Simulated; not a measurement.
Rb2LiGaF6: do the settings matter for the field gradients?

This input was run with an electronic-structure code:

```yaml
crystal:
  lattice:
    - [2.9315, 1.6925023141, 9.521]
    - [-2.9315, 1.6925023141, 9.521]
    - [0.0, -3.3850046283, 9.521]
  atoms:
    - { symbol: Rb, position: [0.1274, 0.1274, 0.1274] }
    - { symbol: Rb, position: [0.8726, 0.8726, 0.8726] }
    - { symbol: Rb, position: [0.2822, 0.2822, 0.2822] }
    - { symbol: Rb, position: [0.7178, 0.7178, 0.7178] }
    - { symbol: Li, position: [0.4016, 0.4016, 0.4016] }
    - { symbol: Li, position: [0.5984, 0.5984, 0.5984] }
    - { symbol: Ga, position: [0.0, 0.0, 0.0] }
    - { symbol: Ga, position: [0.5, 0.5, 0.5] }
    - { symbol: F, position: [0.6074, 0.1652, 0.6074] }
    - { symbol: F, position: [0.6074, 0.6074, 0.1652] }
    - { symbol: F, position: [0.1652, 0.6074, 0.6074] }
    - { symbol: F, position: [0.3926, 0.8348, 0.3926] }
    - { symbol: F, position: [0.8348, 0.3926, 0.3926] }
    - { symbol: F, position: [0.3926, 0.3926, 0.8348] }
    - { symbol: F, position: [0.8078, 0.2714, 0.8078] }
    - { symbol: F, position: [0.8078, 0.8078, 0.2714] }
    - { symbol: F, position: [0.2714, 0.8078, 0.8078] }
    - { symbol: F, position: [0.1922, 0.7286, 0.1922] }
    - { symbol: F, position: [0.7286, 0.1922, 0.1922] }
    - { symbol: F, position: [0.1922, 0.1922, 0.7286] }
kpoints:
  mp_grid: { grid: [2, 2, 2] }
scf:
  occupations: { method: gaussian, width: 0.01 }
hamiltonian:
  xc: pbe
  pseudopotentials: { kind: paw }
output:
  forces: true
  stress: true
  populations: true
  efg:
    quadrupole_moments_barn: { Rb: 0.1335, Li: -0.0401, Ga: 0.107 }
    contact_densities: true
```

```sh
dft run input.yaml --threads 1 --pin off --max-ram 3072MiB --backend cpu --events-out ev --progress --plain --runs-dir out
```

It converged. Of its output the block on the nuclei alone is shown, without the SCF iterations, energies, forces and stress (one atom of each set):

```
--- PAW observables at the nuclei: V_zz in 10²¹ V/m², potentials from the cell's mean, atoms counted from 1 ---
  atom   1  Rb V_zz =    +0.949914   η = 0.0000   by run symmetry: allowed   C_q = +3.0663 MHz
            electrostatic potential = -5306.321680 V   contact ρ = 361968.805808 e/Å³
  atom   3  Rb V_zz =    +0.901358   η = 0.0000   by run symmetry: allowed   C_q = +2.9096 MHz
            electrostatic potential = -5306.108506 V   contact ρ = 361968.683482 e/Å³
  atom   5  Li V_zz =    +0.045326   η = 0.0000   by run symmetry: allowed   C_q = -0.0439 MHz
            electrostatic potential = -168.428095 V   contact ρ = 94.331270 e/Å³
  atom   7  Ga V_zz =    +0.890964   η = 0.0000   by run symmetry: allowed   C_q = +2.3051 MHz
            electrostatic potential = -4128.679236 V   contact ρ = 187371.547866 e/Å³
  atom   8  Ga V_zz =    -1.696926   η = 0.0000   by run symmetry: allowed   C_q = -4.3904 MHz
            electrostatic potential = -4129.243943 V   contact ρ = 187373.630019 e/Å³
  atom   9  F  V_zz =    +7.797621   η = 0.2145   by run symmetry: allowed
            electrostatic potential = -737.573509 V   contact ρ = 3127.175515 e/Å³
  atom  15  F  V_zz =    +9.611108   η = 0.0117   by run symmetry: allowed
            electrostatic potential = -737.233100 V   contact ρ = 3126.840255 e/Å³
```

Task: Can these gradients be trusted, and how do they compare with a run on standard settings?

Result: Not as converged values. Against the standard input the change is `kpoints.mp_grid.grid`: [5, 5, 5] → [2, 2, 2]; `scf.occupations.method`: fermi_dirac → gaussian; `scf.occupations.width`: 0.02 → 0.01. A site carries the number of its first atom; V_zz in 10²¹ V/m².

```
site  V_zz standard  η standard  V_zz here  η here
 Rb1           0.87        0.00       0.95    0.00
 Rb3           0.83        0.00       0.90    0.00
  Li          0.045        0.00      0.045    0.00
 Ga7           0.88        0.00       0.89    0.00
 Ga8          -1.71        0.00      -1.70    0.00
  F9           7.79        0.21       7.80    0.21
 F15           9.61        0.01       9.61    0.01
```

The largest change of V_zz is on Rb1, from 0.87 to 0.95. In per cent, |V_zz| changes by +9 on Rb, -1 to +1 on Ga, 0 on F (all sites that start above 0.5). SCF iterations: 7 and 7. In the changed run the k-mesh is coarser than the standard one, so its values aren't converged ones.

On the reference run: The largest force is 0.6 eV/Å, so the atoms aren't at the calculated equilibrium and relaxing them would move these values. Without spin–orbit coupling (the program notes it for Rb) the gradients can shift by some per cent, and by up to a factor of two, as the program warns.

Timing: of two timed runs behind this (inputs of 20 atoms), the shorter took 10 s of wall time and the longer 43 s, on one thread of Arm Neoverse V2. The hosts were shared, so the times are rough. The program was a development build.
